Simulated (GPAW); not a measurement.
Write an ASE script for GPAW 26.7.0 that does the following.

```
Task                : single point
Functional          : PBE
Potentials or basis : GPAW PAW data sets (gpaw-data 1.2.1)
Cutoff              : 450 eV
Basis               : pw
k mesh              : 6 × 6 × 3
Occupations         : fermi-dirac, width 0.05 eV
Spin                : no spin polarisation
Maxiter             : 120
Convergence         : default
```

Crystal: CdTe.

```
Te Cd
1.0
     4.63327    0.00000    0.00000
    -2.31663    4.01253    0.00000
     0.00000    0.00000    7.60243
Te Cd
2 2
Cartesian
  2.3166 1.3375 6.6494
  0.0000 2.6750 2.8481
  2.3166 1.3375 3.8040
  0.0000 2.6750 0.0028
```

Measurements of this composition are mostly on another form, of space group No. 216.

The input as run:

run.py

```python
from ase import Atoms
from ase.dft.bandgap import bandgap
from ase.io import write
from ase.units import GPa
from gpaw import GPAW, PW

atoms = Atoms(['Te', 'Te', 'Cd', 'Cd'],
              cell=[[4.6332671542, 0.0, 0.0],
                    [-2.3166335771, 4.012527058, 0.0],
                    [0.0, 0.0, 7.60243218]],
              scaled_positions=[[0.6666666667, 0.3333333333, 0.87463544],
                                [0.3333333333, 0.6666666667, 0.37463544],
                                [0.6666666667, 0.3333333333, 0.50036456],
                                [0.3333333333, 0.6666666667, 0.00036456]],
              pbc=True)

calc = GPAW(mode=PW(450),
            xc='PBE',
            kpts={'size': (6, 6, 3), 'gamma': True},
            occupations={'name': 'fermi-dirac', 'width': 0.05},
            nbands=31,
            maxiter=120,
            txt='gpaw.txt')
atoms.calc = calc
energy = atoms.get_potential_energy()
forces = atoms.get_forces()
stress = atoms.get_stress()
calc.write('gs.gpw')
write('result.traj', atoms)
print(f'Energy: {energy:.6f} eV')
print('Forces (eV/A):')
print(forces.round(4))
print('Stress (GPa):', (stress / GPa).round(3))
print('Fermi level:', round(calc.get_fermi_level(), 4), 'eV')
print(f'Gap: {bandgap(calc)[0]:.4f} eV, direct: {bandgap(calc, direct=True)[0]:.4f} eV')
```

Potentials or basis: GPAW PAW data sets (gpaw-data 1.2.1), pw.

Launch:

```bash
$ OMP_NUM_THREADS=1 python run.py
```

It gave:

```yaml
Pressure: 0.0 GPa
Band_gap_on_the_k_mesh: 0.69 eV, direct
```

Caveat: the cutoff is short for stress and forces, so pressures can be off by a GPa or more; spin-orbit coupling is left out, which moves the levels of the heavy elements.

It took 53 s on 1 thread of Intel(R) Xeon(R) Processor @ 2.50GHz (Skylake/Cascade Lake), on a shared host, peak memory 0.2 GiB.
